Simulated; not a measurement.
ZnS with Se replacing S: field gradients at two levels of theory

Cell: a supercell of ZnS (space group P6_3mc) built from an entry of the Crystallography Open Database (COD), with the ions relaxed around the defect (PBE).

```cif
data_Zn18SeS17
_symmetry_space_group_name_H-M 'P31m'
_symmetry_Int_Tables_number 157
_cell_length_a 6.6026
_cell_length_b 6.6026
_cell_length_c 18.6900
_cell_angle_alpha 90.000
_cell_angle_beta 90.000
_cell_angle_gamma 120.000
loop_
_atom_site_label
_atom_site_type_symbol
_atom_site_symmetry_multiplicity
_atom_site_Wyckoff_symbol
_atom_site_fract_x
_atom_site_fract_y
_atom_site_fract_z
Zn1 Zn 3 c 0.6656 0.6656 0.9988
Zn4 Zn 3 c 0.6675 0.6675 0.5011
Zn7 Zn 1 a 0.0000 0.0000 0.1617
Zn8 Zn 2 b 0.3333 0.6667 0.1663
Zn10 Zn 3 c 0.0000 0.6666 0.6672
Zn13 Zn 3 c 0.0000 0.6551 0.3353
Zn16 Zn 1 a 0.0000 0.0000 0.8332
Zn17 Zn 2 b 0.3333 0.6667 0.8327
S19 S 3 c 0.6644 0.6644 0.1237
S22 S 3 c 0.6669 0.6669 0.6260
Se Se 1 a 0.0000 0.0000 0.2915
S26 S 2 b 0.3333 0.6667 0.2913
S28 S 3 c 0.0000 0.6669 0.7917
S31 S 3 c 0.0000 0.6652 0.4597
S34 S 1 a 0.0000 0.0000 0.9579
S35 S 2 b 0.3333 0.6667 0.9572
```

One atom of each set is listed.

First run. Computed with an electronic-structure code: DFT, PBE, plane waves and PAW, scalar-relativistic, 420 eV cutoff, Γ-centred 3×3×1 k-points, Fermi–Dirac smearing 0.01 eV.

```tsv
site	V_zz (10²¹ V/m²)	η
Zn1	0.14	0.56
Zn4	-0.13	0.41
Zn7	0.75	0.00
Zn8	0.088	0.00
Zn10	-0.021	0.62
Zn13	0.74	0.25
S19	0.44	0.62
S22	0.100	0.93
Se	0.76	0.00
S26	0.91	0.00
S28	-0.17	0.01
S31	0.51	0.67
S34	-0.033	0.00
S35	-0.077	0.00
```

Second run. The same atoms and settings, except that the functional is r2SCAN and the cutoff is 500 eV.

**Question.** Given the first result, estimate the second.

**Answer.** 

```tsv
site	V_zz	η	change of V_zz
Zn1	0.14	0.49	0.00
Zn4	-0.13	0.44	0.00
Zn7	0.79	0.00	+0.04
Zn8	0.084	0.00	0.00
Zn10	-0.018	0.77	0.00
Zn13	0.79	0.24	+0.05
S19	0.44	0.54	0.00
S22	0.11	0.75	+0.01
Se	0.75	0.00	-0.01
S26	0.89	0.00	-0.02
S28	-0.17	0.01	0.00
S31	0.50	0.71	-0.01
S34	-0.049	0.00	-0.02
S35	-0.093	0.00	-0.02
```

The largest change of V_zz is on Zn13, from 0.74 to 0.79. In per cent, |V_zz| changes by +6 on Zn, -2 on Se, -3 to -2 on S (all sites that start above 0.5). Sites with |V_zz| of 0.02 or less aren't listed.

The defect repeats with the cell of 36 atoms, so it feels its images: sites between two images don't show the values beside a lone defect, and zeros or small values of η there can come from the images' arrangement. S and Zn carry a gradient in the pure host already, so the values there aren't the defect's effect alone. The relaxation keeps the site symmetry 3m of the start, so the impurity can move only along its axis; a start off the site could end lower.
For the second run: With these PAW files V_zz is typically within 2 to 3 % of all-electron values, but misses above 10 % occur on Zn.

Cost: of two timed runs behind this (inputs of 36 atoms), the shorter took 3.7 min of wall time and the longer 3.8 min, on one thread of Arm Neoverse V1. Launch command: `dft run input.yaml --threads 1 --pin off --max-ram 3072MiB --backend cpu --events-out ev --progress --plain --runs-dir out`. The machines were shared, so the times are rough. The program was a development build.
